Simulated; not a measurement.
Predict the output of the script below (unnamed code's Python interface).

The script reads `cazn3.xyz`:
```text
8
Lattice="6.48808801 0.0 0.0 -3.24404401 5.61884904 0.0 0.0 0.0 4.33793601" Properties=species:S:1:pos:R:3 pbc="T T T"
Ca   -0.00000003    3.74589938    3.25345201
Ca    3.24404404    1.87294966    1.08448400
Zn    1.34571562    0.77694927    3.25345201
Zn    5.14237240    0.77694927    3.25345201
Zn    3.24404401    4.06495049    3.25345201
Zn   -1.89832839    4.84189977    1.08448400
Zn   -0.00000000    1.55389855    1.08448400
Zn    1.89832839    4.84189977    1.08448400
```

Script `run_vcrelax.py`:
```python
'''Relax cell and ions of CaZn3.'''

import logging
import sys
import warnings

import dft as az
from ase import Atoms
from ase.neighborlist import neighbor_list
import numpy as np

logging.basicConfig(stream=sys.stdout, format='%(levelname)s:%(name)s:%(message)s')
logger = logging.getLogger('run')
logger.setLevel(logging.INFO)

def edges_and_angles(cell):
    cell = np.asarray(cell)
    a, b, c = np.linalg.norm(cell, axis=1)
    cosines = cell[1] @ cell[2] / (b * c), cell[0] @ cell[2] / (a * c), cell[0] @ cell[1] / (a * b)
    return (a, b, c, *np.degrees(np.arccos(cosines)))

warnings.simplefilter('ignore', az.DeckWarning)

cell = az.Crystal.from_extxyz('cazn3.xyz')

# part of the cell is held
base = (
    cell.calculation()
    .basis(630)
    .occupations('fermi_dirac', width=0.3)  # smearing steadies the SCF of a metal
    .kpoints(3, 3, 3)  # the mesh must be finer for metals
    .scf(max_iterations=80)
    .functional('PBEsol')
    .relax(force_tolerance=0.05, fix_cell=['a', 'angles'])
    .density_of_states(energy_step=0.1, projected=True)  # states per eV and cell
)
steps = []


def collect(event):
    if event['event'] == 'relax_step':
        steps.append(event['data'])


res = base.session().plan().execute(on_event=collect)
r = res.report
for s in steps:
    flag = '' if s['accepted'] else '  (rejected)'
    logger.info('step %2d  E = %.5f eV  largest force component = %.4f eV/A%s' % (s['step'], s['lagrangian_ev'], s['allowed_force_max_ev_ang'], flag))

first, last = steps[0], steps[-1]
symbols = [site.symbol for site in res.lattice.sites]
logger.info(f'energy gained {first["lagrangian_ev"] - last["lagrangian_ev"]:.4f} eV in {len(steps) - 1} steps')
for label, vectors in (('before', first['cell_ang']), ('after', res.lattice.cell_ang)):
    print(label, 'a b c (A) {:.4f} {:.4f} {:.4f}  angles {:.2f} {:.2f} {:.2f}'.format(*edges_and_angles(vectors)), f' V = {abs(np.linalg.det(vectors)):.3f} A^3')
print('final stress xx yy zz (GPa, compression positive):', np.round(np.diag(r['stress_gpa']), 3) + 0.0)

final = Atoms(symbols, positions=last['positions_ang'], cell=res.lattice.cell_ang, pbc=True)
i, j, d = neighbor_list('ijd', final, 4.5)
logger.info('neighbours within 1.15 times the shortest distance of each atom (A)')
for atom in range(len(final)):
    near = [m for m in np.argsort(d) if i[m] == atom]
    shell = [m for m in near if d[m] < 1.15 * d[near[0]]]
    print(f'{symbols[atom]}{atom} ({len(shell)}):', ', '.join(f'{symbols[j[m]]} {d[m]:.3f}' for m in shell))

logger.info('relaxed fractional positions')
for site in res.lattice.sites:
    print(f'  {site.symbol:2s}', ' '.join(f'{v % 1:8.5f}' for v in np.round(site.position_frac, 5)))

for key in ('converged', 'n_iterations', 'n_electrons', 'n_kpoints', 'n_pw', 'n_symmetry_ops', 'free_energy_ev', 'fermi_energy_ev'):
    logger.info(f'{key:18s} {r[key]}')

# d-band centre and width over a window about the Fermi level
dos = res.density_of_states()
energy = np.asarray(dos.energies_ev) - dos.fermi_ev
window = (energy > -12) & (energy < 3)
for index, site in enumerate(res.projected_density_of_states().sites):
    for shell in site.shells:
        if shell.l == 2:
            g = sum(np.sum(part.g_bin_mean_per_ev, axis=0) for part in shell.curves)[window]
            if g.sum() > 1e-6:
                centre = (g * energy[window]).sum() / g.sum()
                width = np.sqrt((g * (energy[window] - centre) ** 2).sum() / g.sum())
                logger.info(f'site {index} {site.species} {shell.label}: centre {centre:.3f} eV, rms width {width:.3f} eV')
```

```console
$ python run_vcrelax.py
INFO:run:step  1  E = -23274.84362 eV  largest force component = 0.0010 eV/A
INFO:run:step  2  E = -23274.86961 eV  largest force component = 0.0317 eV/A
INFO:run:step  3  E = -23274.87343 eV  largest force component = 0.0055 eV/A
INFO:run:step  4  E = -23274.87469 eV  largest force component = 0.0325 eV/A
INFO:run:step  5  E = -23274.87545 eV  largest force component = 0.0091 eV/A
INFO:run:step  6  E = -23274.87540 eV  largest force component = 0.0091 eV/A
INFO:run:energy gained 0.0318 eV in 5 steps
before a b c (A) 6.4881 6.4881 4.3379  angles 90.00 90.00 120.00  V = 158.142 A^3
after a b c (A) 6.4881 6.5711 4.2146  angles 90.00 90.00 120.00  V = 155.610 A^3
final stress xx yy zz (GPa, compression positive): [-0.003  0.004  0.042]
INFO:run:neighbours within 1.15 times the shortest distance of each atom (A)
Ca0 (12): Zn 3.055, Zn 3.055, Zn 3.057, Zn 3.057, Zn 3.057, Zn 3.057, Zn 3.262, Zn 3.269, Zn 3.272, Zn 3.291, Zn 3.292, Zn 3.304
Ca1 (12): Zn 3.055, Zn 3.055, Zn 3.057, Zn 3.057, Zn 3.057, Zn 3.057, Zn 3.262, Zn 3.269, Zn 3.272, Zn 3.291, Zn 3.292, Zn 3.304
Zn2 (6): Zn 2.618, Zn 2.618, Zn 2.620, Zn 2.620, Zn 2.696, Zn 2.704
Zn3 (6): Zn 2.618, Zn 2.618, Zn 2.623, Zn 2.623, Zn 2.691, Zn 2.704
Zn4 (6): Zn 2.620, Zn 2.620, Zn 2.623, Zn 2.623, Zn 2.691, Zn 2.696
Zn5 (6): Zn 2.618, Zn 2.618, Zn 2.623, Zn 2.623, Zn 2.691, Zn 2.704
Zn6 (6): Zn 2.620, Zn 2.620, Zn 2.623, Zn 2.623, Zn 2.691, Zn 2.696
Zn7 (6): Zn 2.618, Zn 2.618, Zn 2.620, Zn 2.620, Zn 2.696, Zn 2.704
INFO:run:relaxed fractional positions
  Ca  0.32882  0.66194  0.75000
  Ca  0.67118  0.33806  0.25000
  Zn  0.27763  0.13756  0.75000
  Zn  0.85977  0.13533  0.75000
  Zn  0.86232  0.72705  0.75000
  Zn  0.14023  0.86467  0.25000
  Zn  0.13768  0.27295  0.25000
  Zn  0.72237  0.86244  0.25000
INFO:run:converged          True
INFO:run:n_iterations       5
INFO:run:n_electrons        92.0
INFO:run:n_kpoints          10
INFO:run:n_pw               5559
INFO:run:n_symmetry_ops     4
INFO:run:free_energy_ev     -23274.87540146314
INFO:run:fermi_energy_ev    8.715894005654862
INFO:run:site 2 Zn 3D: centre -7.106 eV, rms width 0.616 eV
INFO:run:site 3 Zn 3D: centre -7.106 eV, rms width 0.616 eV
INFO:run:site 4 Zn 3D: centre -7.107 eV, rms width 0.617 eV
INFO:run:site 5 Zn 3D: centre -7.106 eV, rms width 0.616 eV
INFO:run:site 6 Zn 3D: centre -7.107 eV, rms width 0.617 eV
INFO:run:site 7 Zn 3D: centre -7.106 eV, rms width 0.616 eV
```

These settings explore the input space; cutoff and mesh may be short of convergence. Part of the cell is held or a pressure is applied, so the end point needn't be the zero-pressure lattice. The mesh is modest for a metal, so energies can be off by several to tens of meV an atom and pressures by half a GPa or more; differences at equal mesh fare better. An absolute Fermi energy rests on an arbitrary zero of the periodic potential and has no direct meaning. Projections exist only for the shells that the potentials hold, some of them semicore, and samples at single energies can miss narrow peaks. Energies along a relaxation are free energies. Rows at an unchanged volume are solved on a plane-wave basis chosen afresh for that cell, so the energy can jump there; the script counts such rows among its steps. The smearing is wide enough that free energy and stress hold a thermal part of the electrons. The empty d shell of the heavier alkali and alkaline-earth atoms, which makes much of a conduction band, may have no channel. The cell relaxed to the group P2_1/m; tensors and edges are in the axes of the typed cell. This cell is a computed structure, which may not be the phase found in nature. The computed bands are complete only to about 5.6 eV above the Fermi level; beyond that the density of states is undercounted. A band centre counts only the states inside the window taken. The script silences the warnings on its input, which a real study should read. It ran for 75 s on 1 thread of Arm Neoverse V2 (shared host), peak memory 0.66 GiB.
